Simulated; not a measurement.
Theory: DFT PBE, scalar-relativistic, plane waves, PAW. Settings: cutoff 420 eV, Γ-centred meshes spaced at most about 0.3 Å⁻¹, and about 0.25 Å⁻¹ or finer for metals (2π included), Gaussian smearing. No spin polarisation.

All energies are static (0 K, no zero-point motion).

Two relaxed structures of Ca₂Bi:

A.

```cif
data_structure
_symmetry_space_group_name_H-M 'Fm-3m'
_symmetry_Int_Tables_number 225
_cell_length_a 7.5686
_cell_length_b 7.5686
_cell_length_c 7.5686
_cell_angle_alpha 90.000
_cell_angle_beta 90.000
_cell_angle_gamma 90.000
_cell_volume 433.56
loop_
_atom_site_label
_atom_site_type_symbol
_atom_site_symmetry_multiplicity
_atom_site_Wyckoff_symbol
_atom_site_fract_x
_atom_site_fract_y
_atom_site_fract_z
_atom_site_occupancy
Ca1 Ca 8 c 0.25000 0.25000 0.75000 1
Bi1 Bi 4 b 0.50000 0.00000 0.00000 1
```

B.

```cif
data_structure
_symmetry_space_group_name_H-M 'P3_221'
_symmetry_Int_Tables_number 154
_cell_length_a 7.4495
_cell_length_b 7.4495
_cell_length_c 6.8732
_cell_angle_alpha 90.000
_cell_angle_beta 90.000
_cell_angle_gamma 120.000
_cell_volume 330.33
loop_
_atom_site_label
_atom_site_type_symbol
_atom_site_symmetry_multiplicity
_atom_site_Wyckoff_symbol
_atom_site_fract_x
_atom_site_fract_y
_atom_site_fract_z
_atom_site_occupancy
Ca1 Ca 6 c 0.40455 0.27356 0.26220 1
Bi1 Bi 3 a 0.32136 0.00000 0.66667 1
```

Question: Which form is favoured at zero pressure, and by what margin per atom?

Answer: A is lower, by 117 meV/atom. A has the fluorite type, space group Fm-3m (No. 225), 36.1 Å³/atom and no gap on its mesh; B has space group P3_221 (No. 154), 36.7 Å³/atom and no gap. Counting all near atoms (those within 1.25 times the shortest distance at each site; a plus sign parts nearer from farther groups), A has Ca 4+6, Bi 8 and B has Ca 3+5, Bi 6. Both come from invented guesses. The lowest form computed isn't among them: it has space group I4/mmm (No. 139), 33.6 Å³/atom, is reached from a cell as deposited in COD and lies 122 meV/atom below the best shown.

These runs have no spin–orbit coupling, which can matter for Bi. Cells relaxed within their symmetry can be saddle points. Some types were kept out of the candidates beforehand, so the set may lack a known form.
